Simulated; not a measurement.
Input, command and steps of a relaxation.

```yaml
crystal:
  lattice:
    - [3.5663872983, 2.0590546667, 3.1482012491]
    - [-3.5663872983, 2.0590546667, 3.1482012491]
    - [0.0, -4.4065387049, 3.3368460644]
  atoms:
    - { symbol: In, position: [0.2682939348, 0.2682939348, 0.2855955863] }
    - { symbol: In, position: [0.7317060652, 0.7317060652, 0.7144044137] }
    - { symbol: P, position: [0.7928036411, 0.2420783741, 0.7993975535] }
    - { symbol: P, position: [0.788662629, 0.788662629, 0.2402027155] }
    - { symbol: P, position: [0.2420783741, 0.7928036411, 0.7993975535] }
    - { symbol: P, position: [0.2071963589, 0.7579216259, 0.2006024465] }
    - { symbol: P, position: [0.7579216259, 0.2071963589, 0.2006024465] }
    - { symbol: P, position: [0.211337371, 0.211337371, 0.7597972845] }
basis:
  ecutwfc: 420
kpoints:
  mp_grid: { grid: [6, 6, 6] }
hamiltonian:
  xc: pbesol
scf:
  occupations: { method: gaussian, width: 0.1 }
output:
  forces: true
  stress: true
  eigenvalues: true
relax:
  adjacent_minimum: "off"
  f_tol: 0.008
  max_steps: 40
  cell: { stress_tol: 0.015, fix: [a, b, gamma] }
```

```bash
dft run input.yaml --threads 2 --pin off --max-ram 5120MiB --backend cpu --events-out ev --progress --plain --runs-dir out
```

Computed with DFT PBEsol, scalar-relativistic, plane waves, PAW.

Of 8 frames 7 are shown, positions in Å and forces in eV/Å; the SCF threshold varies from step to step. Steps run on the plane waves of an earlier cell, with a Pulay correction in the pressure. The basis is chosen afresh for the last frame, the zero of the energies, and at times for earlier ones too; energy and pressure can step there, also at an unchanged geometry. Where two frames share a geometry here, they differ by under 2 meV/atom and 0.3 GPa.

```xyz
8
Lattice="3.5664 2.0591 3.1482 -3.5664 2.0591 3.1482 0.0000 -4.4065 3.3368" Properties=species:S:1:pos:R:3:forces:R:3 pbc="T T T" step=1 free_energy_over_end_meV_per_atom=8.19 pressure_GPa=5.31
In    0.0000   -0.1536    2.6423    0.0000   -0.2191    0.0530
In    0.0000   -0.1348    6.9910    0.0000    0.2191   -0.0530
P     1.9641   -1.3917    5.9255   -0.2442   -0.2797   -0.1891
P     0.0000    2.1893    5.7673    0.0000   -0.5044   -0.3980
P    -1.9641   -1.3917    5.9255    0.2442   -0.2797   -0.1891
P    -1.9641    1.1033    3.7078    0.2442    0.2797    0.1891
P     1.9641    1.1033    3.7078   -0.2442    0.2797    0.1891
P     0.0000   -2.4778    3.8660    0.0000    0.5044    0.3980
8
Lattice="3.5664 2.0710 3.1404 -3.5664 2.0710 3.1404 0.0000 -4.4843 3.3627" Properties=species:S:1:pos:R:3:forces:R:3 pbc="T T T" step=2 free_energy_over_end_meV_per_atom=1.86 pressure_GPa=3.47
In    0.0000   -0.2223    2.6724    0.0000   -0.1001   -0.0415
In    0.0000   -0.1200    6.9711    0.0000    0.1001    0.0415
P     1.9617   -1.4543    5.9495   -0.1159   -0.1716   -0.1355
P     0.0000    2.1803    5.7316    0.0000   -0.1930   -0.2084
P    -1.9617   -1.4543    5.9495    0.1159   -0.1716   -0.1355
P    -1.9617    1.1119    3.6939    0.1159    0.1716    0.1355
P     1.9617    1.1119    3.6939   -0.1159    0.1716    0.1355
P     0.0000   -2.5227    3.9118    0.0000    0.1930    0.2084
8
Lattice="3.5664 2.0547 3.1510 -3.5664 2.0547 3.1510 0.0000 -4.4900 3.4006" Properties=species:S:1:pos:R:3:forces:R:3 pbc="T T T" step=3 free_energy_over_end_meV_per_atom=0.23 pressure_GPa=2.75
In    0.0000   -0.2719    2.6791    0.0000    0.0559    0.0157
In    0.0000   -0.1087    7.0236    0.0000   -0.0559   -0.0157
P     1.9518   -1.4853    5.9900   -0.0462   -0.0038    0.0223
P     0.0000    2.1473    5.7415    0.0000   -0.0074   -0.0054
P    -1.9518   -1.4853    5.9900    0.0462   -0.0038    0.0223
P    -1.9518    1.1047    3.7126    0.0462    0.0038   -0.0223
P     1.9518    1.1047    3.7126   -0.0462    0.0038   -0.0223
P     0.0000   -2.5279    3.9611    0.0000    0.0074    0.0054
8
Lattice="3.5664 2.0596 3.1479 -3.5664 2.0596 3.1479 0.0000 -4.4961 3.3944" Properties=species:S:1:pos:R:3:forces:R:3 pbc="T T T" step=4 free_energy_over_end_meV_per_atom=0.14 pressure_GPa=2.64
In    0.0000   -0.2614    2.6753    0.0000   -0.0255   -0.0055
In    0.0000   -0.1156    7.0148    0.0000    0.0255    0.0055
P     1.9463   -1.4867    5.9815    0.0267   -0.0022   -0.0082
P     0.0000    2.1544    5.7389    0.0000   -0.0058    0.0209
P    -1.9463   -1.4867    5.9815   -0.0267   -0.0022   -0.0082
P    -1.9463    1.1097    3.7086   -0.0267    0.0022    0.0082
P     1.9463    1.1097    3.7086    0.0267    0.0022    0.0082
P     0.0000   -2.5314    3.9512    0.0000    0.0058   -0.0209
8
Lattice="3.5664 2.0604 3.1473 -3.5664 2.0604 3.1473 0.0000 -4.4953 3.3921" Properties=species:S:1:pos:R:3:forces:R:3 pbc="T T T" step=5 free_energy_over_end_meV_per_atom=0.11 pressure_GPa=2.69
In    0.0000   -0.2618    2.6751    0.0000    0.0026    0.0013
In    0.0000   -0.1127    7.0116    0.0000   -0.0026   -0.0013
P     1.9478   -1.4855    5.9774    0.0008   -0.0026   -0.0006
P     0.0000    2.1558    5.7400    0.0000   -0.0003   -0.0034
P    -1.9478   -1.4855    5.9774   -0.0008   -0.0026   -0.0006
P    -1.9478    1.1110    3.7093   -0.0008    0.0026    0.0006
P     1.9478    1.1110    3.7093    0.0008    0.0026    0.0006
P     0.0000   -2.5303    3.9467    0.0000    0.0003    0.0034
8
Lattice="3.5664 2.0604 3.1473 -3.5664 2.0604 3.1473 0.0000 -4.4953 3.3921" Properties=species:S:1:pos:R:3:forces:R:3 pbc="T T T" step=6 free_energy_over_end_meV_per_atom=0.00 pressure_GPa=2.70
In    0.0000   -0.2618    2.6751    0.0000    0.0026    0.0013
In    0.0000   -0.1127    7.0116    0.0000   -0.0026   -0.0013
P     1.9478   -1.4855    5.9774    0.0008   -0.0027   -0.0005
P     0.0000    2.1558    5.7400    0.0000   -0.0004   -0.0033
P    -1.9478   -1.4855    5.9774   -0.0008   -0.0027   -0.0005
P    -1.9478    1.1110    3.7093   -0.0008    0.0027    0.0005
P     1.9478    1.1110    3.7093    0.0008    0.0027    0.0005
P     0.0000   -2.5303    3.9467    0.0000    0.0004    0.0033
8
Lattice="3.5664 2.0601 3.1475 -3.5664 2.0601 3.1475 0.0000 -4.4957 3.3930" Properties=species:S:1:pos:R:3:forces:R:3 pbc="T T T" step=8 free_energy_over_end_meV_per_atom=0.00 pressure_GPa=2.69
In    0.0000   -0.2612    2.6768    0.0000    0.0000   -0.0002
In    0.0000   -0.1143    7.0113    0.0000    0.0000    0.0002
P     1.9488   -1.4865    5.9783   -0.0016   -0.0003    0.0007
P     0.0000    2.1549    5.7398    0.0000   -0.0021    0.0018
P    -1.9488   -1.4865    5.9783    0.0016   -0.0003    0.0007
P    -1.9488    1.1109    3.7098    0.0016    0.0003   -0.0007
P     1.9488    1.1109    3.7098   -0.0016    0.0003   -0.0007
P     0.0000   -2.5304    3.9483    0.0000    0.0021   -0.0018
```

Time: 2.9 min on 2 threads of Arm Neoverse N1, on a shared host, peak memory 0.59 GiB.